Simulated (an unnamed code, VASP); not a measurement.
# Cross-check of AgCl between VASP and the unnamed code, part 2 of 2

Wanted: the spread between two codes on one cell, functional and k mesh. The cell is taken from a series of runs on this material, whose earlier steps may have relaxed, scaled, displaced or heated it; both programs get it as it stands.

VASP 6.6.1 and the unnamed code.

So far: Set-up; VASP: relaxation of cell and atoms, BLYP.

### Step 3. The unnamed code: relaxation of cell and atoms, BLYP

Level of this step: the unnamed code beside VASP: Kohn-Sham DFT, plane waves, BLYP (unnamed code).

The unnamed code runs on its default PAW (the set named soft_2) files.

The same cell, functional (in two slightly different forms), mesh and smearing now go to the unnamed code.

The input, input.yaml:

```yaml
crystal:
  lattice:
    - [0.0, 2.7726629968, 2.7726629968]
    - [2.7726629968, 0.0, 2.7726629968]
    - [2.7726629968, 2.7726629968, 0.0]
  atoms:
    - { symbol: Ag, position: [0.0, 0.0, 0.0] }
    - { symbol: Cl, position: [0.5, 0.5, 0.5] }
kpoints:
  mp_grid: { grid: [8, 8, 8] }
hamiltonian:
  xc: blyp
scf:
  occupations: { method: gaussian, width: 0.02 }
output:
  forces: true
  stress: true
  eigenvalues: true
  write_density: true
  write_potential: true
  elf: true
  volumetric_format: npy
basis:
  ecutwfc: 420.0
relax:
  adjacent_minimum: "off"
  f_tol: 0.005
  max_steps: 60
  cell: { stress_tol: 0.03 }
```

Launch:

```
> dft run input.yaml --threads 4 --pin off --max-ram 8192MiB --backend cpu --events-out ev --progress --plain --runs-dir out
```

Numbers of over 12 decimals in the logs are rounded to 6 here.

Output:

```text
Engine: dft, aarch64-unknown-linux-gnu
Pseudopotentials: kind: paw
Pseudopotential: Ag, paw, valence charge 19, recommended cutoff 420 eV (normal), Ag.paw
Pseudopotential: Cl, paw, valence charge 7, recommended cutoff 420 eV (normal), Cl.paw
Functional definition: BLYP
  parameter beta = 0.0042
  parameter a = 0.04918
  parameter b = 0.132
  parameter c = 0.2533
  parameter d = 0.349
  exchange = b88_x(beta = beta)
  correlation = lyp_c(a = a, b = b, c = c, d = d)
Crystal: 2 atoms, lattice volume = 42.631 Å³
Basis set: ecut = 420 eV, 869 PW (Γ), exchange–correlation on 54×54×54 points (8 copies of the dense FFT grid, shifted against one another)
Bands: 17, of which v1, the nominal top of the filled ones, is band 13 counted from 1 (12 counted from 0)
Symmetry: 48 space group operations
Space group: Fm-3m (ITA 225), of the structure as read, at distance tolerance 3.5e-5 Å
k-points: 29 of 512
Non-local potential: Ag, projectors of the file, l = 0: 3, l = 1: 2, l = 2: 2, l = 3: 1
Non-local potential: Cl, projectors of the file, l = 0: 2, l = 1: 2, l = 2: 2
PAW form: soft (Blöchl's): semilocal exchange-correlation on the pseudo side does not see the compensation charge
PAW frozen core: Ag, regenerated for the run's functional, and the local potential with it (the file was generated under x = pbe(κ = 0.804, μ = 0.219515), c = pbe(β = 0.066725))
PAW frozen core: Cl, regenerated for the run's functional, and the local potential with it (the file was generated under x = pbe(κ = 0.804, μ = 0.219515), c = pbe(β = 0.066725))
PAW one-centre angular grid: Ag, 590 points (default); XC on 64 Gauss nodes
PAW one-centre angular grid: Cl, 110 points (default); XC on 64 Gauss nodes
Initial density: superposition of atomic densities (neutral atoms: chi_scale 0, normalization atom), corrected by the library's trained network
Initial wavefunctions: pseudopotential atomic-orbital guess
Functional: x = b88, c = lyp
SCF iter   1: F=—  HF=-8691.284372 eV  |F-HF|=—  |Δ(HF+E_count)|=         —  Δρ=6.66e-3  dr2=2.10e-2  ethr=1.77e-3  ⟨swp⟩=5.3  Hψ=2402  notcnv=0
preconditioner: auto → none  [insulator: Δε(μ)=0.991 eV  Ē_g=11.019 eV  σ=0.020 eV  W_gap=1.00  n_scr=14 (ndim 8)  ℏωp=24.1 eV  f_vac=0.036  D(μ)=0.00/eV (n_scr^D=0)  ε∞_Penn≈5.8]
SCF iter   2: F=—  HF=-8691.279136 eV  |F-HF|=—  |Δ(HF+E_count)|=   5.24e-3  Δρ=2.14e-3  dr2=2.30e-3  ethr=8.08e-5  ⟨swp⟩=2.0  Hψ=1103  notcnv=0
SCF iter   3: F=—  HF=-8691.278545 eV  |F-HF|=—  |Δ(HF+E_count)|=   5.91e-4  Δρ=1.07e-3  dr2=2.22e-4  ethr=8.85e-6  ⟨swp⟩=2.1  Hψ=804  notcnv=0
SCF iter   4: F=—  HF=-8691.278536 eV  |F-HF|=—  |Δ(HF+E_count)|=   9.17e-6  Δρ=4.12e-4  dr2=3.52e-5  ethr=8.55e-7  ⟨swp⟩=2.9  Hψ=860  notcnv=0
SCF iter   5: F=—  HF=-8691.278547 eV  |F-HF|=—  |Δ(HF+E_count)|=   1.07e-5  Δρ=5.76e-5  dr2=4.55e-7  ethr=1.35e-7  ⟨swp⟩=2.0  Hψ=684  notcnv=0
SCF iter   6: F=-8691.278547 eV  HF=-8691.278547 eV  |F-HF|=1.54e-8  |Δ(HF+E_count)|=   4.00e-7  Δρ=8.61e-6  dr2=2.51e-8  ethr=3.85e-10  ⟨swp⟩=9.0  Hψ=3430  notcnv=0
SCF 1 converged in 6 iterations: F = -8691.278547 eV  dr2 = 2.51e-8
  greatest PAW one-centre occupation: 1.001 electrons in one spin orbital (limit 2), on the Ag atom at site 0 (counted from 0), in its partial waves of l = 0
relax step   1: F+E_penalty+E_count = -8691.27854705 eV  Δ(F+E_penalty+E_count) = +0.000e0 eV  max|allowed force component| = 2.288e-29 eV/Å  Δτ_max = 0.0000 Å  P = +5.325 GPa  Ω = 42.631 Å³  (6 SCF iters, dr2 threshold 1.00e-7 eV, accepted)
[...]
relax step   2: F+E_penalty+E_count = -8691.35375182 eV  Δ(F+E_penalty+E_count) = -7.520e-2 eV  max|allowed force component| = 2.794e-30 eV/Å  Δτ_max = 0.0000 Å  P = -0.170 GPa  Ω = 48.034 Å³  energy of the carried Pulay correction = -1.007e-3 eV  (6 SCF iters, dr2 threshold 2.00e-7 eV, accepted)
[...]
relax step   3: F+E_penalty+E_count = -8691.35390517 eV  Δ(F+E_penalty+E_count) = -1.533e-4 eV  max|allowed force component| = 6.672e-30 eV/Å  Δτ_max = 0.0000 Å  P = -0.036 GPa  Ω = 47.847 Å³  energy of the carried Pulay correction = -9.738e-4 eV  (4 SCF iters, dr2 threshold 7.19e-8 eV, accepted)
[...]
relax step   4: F+E_penalty+E_count = -8691.35391932 eV  Δ(F+E_penalty+E_count) = -1.415e-5 eV  max|allowed force component| = 1.315e-30 eV/Å  Δτ_max = 0.0000 Å  P = -0.001 GPa  Ω = 47.799 Å³  energy of the carried Pulay correction = -9.653e-4 eV  (4 SCF iters, dr2 threshold 3.30e-9 eV, accepted)
[...]
relax step   5: F+E_penalty+E_count = -8691.35457412 eV  Δ(F+E_penalty+E_count) = -6.548e-4 eV  max|allowed force component| = 4.273e-30 eV/Å  Δτ_max = 0.0000 Å  P = -0.019 GPa  Ω = 47.799 Å³  stress off target by 1.86e-2 GPa  SCF on the basis re-selected at this cell (its energy is not comparable with the rows above)  (6 SCF iters)
basis re-selected at this cell: Δ(F+E_penalty+E_count) = -6.548e-4 eV, ΔP = -0.017 GPa vs the last step (what re-selecting the basis moved, of the pressure what is left beyond the Pulay correction that the steps carried, after the strain that the cell walked since its last selection, with what the two solves' SCF thresholds leave and, on support functions, any second-order correction that the steps lacked; it is no measure of the basis error at this ecutwfc). The dense FFT grid was sized anew with the basis: this SCF ran on 30×30×30 points, the steps before it on 27×27×27, so part of this shift can come from that change (see relax.cell in the input reference). [rest of the remark cut]
SCF converged after 6 iterations
Free energy (F): -8691.354574 eV
Harris-Foulkes:  -8691.354574 eV  (|F-HF|=3.82e-11)
Internal energy: -8691.354574 eV  (E = F + TS)
E sigma→0 (E₀):  -8691.354574 eV
Fermi energy:    7.083135 eV
--- Per-component energies (eV) ---
  E_band       = -387.354824
  E_kinetic    = 688.940645
  E_local      = -3382.199457  (includes V_loc(G=0)·N_el)
  E_nonlocal   = 111.260154
  E_hartree    = 1477.033650
  E_xc         = -286.265610
  E_vxc        = -348.221374  (∫ρ·V_xc dr)
  E_paw        = -4588.650876  (= ΣΔE_a)
  E_vpaw       = -411.202567  (= ΣTr[D̂ρ^β])
  E_aug_tail   = 0.000377  (compensation charges beyond the density's cutoff)
  E_ewald      = -2711.575671
  E_core_change = 0.102214  (= ΣΔE_core)
  E_smearing   = -0.000000  (= −TS)
  E_closure    = -0.000000  (closes the sum)
  Σ components = -8691.354574   (vs F -8691.354574, Δ=0.00e0)
--- Forces (eV/Å), atoms counted from 1 ---
  atom   1  Ag    -0.00000000     0.00000000    -0.00000000
  atom   2  Cl     0.00000000    -0.00000000    -0.00000000
  max |Σ_I F_I| component: 6.18e-30 eV/Å
--- Stress (GPa, compression-positive) ---
       -0.018614      -0.000000      -0.000000
       -0.000000      -0.018614      -0.000000
       -0.000000      -0.000000      -0.018614
  P = ⅓ Tr σ = -0.0186 GPa (-0.186 kbar)
--- Band table (eV; the first three rows and the last of 29) ---
  k-point 0: bands = [... 9 lower, 4.5572, 4.7592, 4.7592, 4.7592, 7.5793, 17.4973, 17.4973, 17.4973]
  k-point 1: bands = [... 9 lower, 4.5616, 4.7854, 5.3285, 5.3285, 8.2190, 16.1888, 17.0573, 17.0573]
  k-point 2: bands = [... 9 lower, 4.6534, 4.8845, 5.9475, 5.9475, 9.4510, 14.4685, 15.7745, 15.7745]
  k-point 28: bands = [... 9 lower, 4.8775, 4.8937, 4.8937, 5.6230, 10.5496, 14.5426, 14.5842, 14.5842]
--- Relaxed structure (4 steps of the walk, 4 accepted, 1 SCFs on fresh bases) ---
  F+E_penalty+E_count = -8691.35457412 eV   max|allowed force component| = 4.273e-30 eV/Å   (the final SCF, on the basis selected at the relaxed cell)
  cell:  # Å, volume = 47.7988 Å³
    - [0, 2.880463, 2.880463]
    - [2.880463, 0, 2.880463]
    - [2.880463, 2.880463, 0]
  atoms:
    - { symbol: Ag, position: [0, 0, 0] }
    - { symbol: Cl, position: [0.5, 0.5, 0.5] }
```

Run time: 2.5 s. Hardware: 4 threads of Arm Neoverse V1, shared host; peak memory 0.33 GiB.

### Step 4. Differences

Known differences besides the potentials themselves: the data sets hold 26 valence electrons in the unnamed code (on its default PAW (the set named soft_2) files) and 18 in VASP; the cutoff is 420 eV in the unnamed code and 600 eV in VASP; the unnamed code makes its cores anew for this functional, VASP keeps those of its PBE data sets; VASP's log shows a relativistic correction to its local exchange, the unnamed code's none; the unnamed code adds a Pulay correction to the stress that steers its cell, VASP none. Total energies have different zeros and are not compared.

Both answers:

```
                                         quantity  unnamed  VASP  difference
                                      volume (Å³)   47.80  47.70     +0.21 %
edge a after relaxation, in the typed setting (Å)   4.074  4.071     +0.07 %
```

### Step 5. Results

| Property | Result |
| --- | --- |
| difference in volume (relaxation of cell and atoms, BLYP) | 0.21 % |

In words: The difference in volume is 0.21 % (relaxation of cell and atoms, BLYP), within the 1.2 % picked in this series as the mark of a large difference, as far as the stopping tolerances let one tell. The data sets hold unlike numbers of valence electrons (26 in the unnamed code and 18 in VASP), so part of the differences may come from the potentials. Such differences can come from data sets, numerical settings and the points named under the comparisons, not from the functional's error against experiment.

[Lines on the potential files, build, host, timing and source positions are cut from VASP's logs without a mark.]

[Logs are printed without paths, hosts, clocks, repeated set-up lines and the standing remarks that a program may print on its own settings, such as how far it seeks lower states.]

[Hosts, paths, dates, database ids (printed as entryN), source tags and the programs' standing remarks are cut or masked in the printed files.]

[VASP runs that did not converge can be left out without a line of their own.]
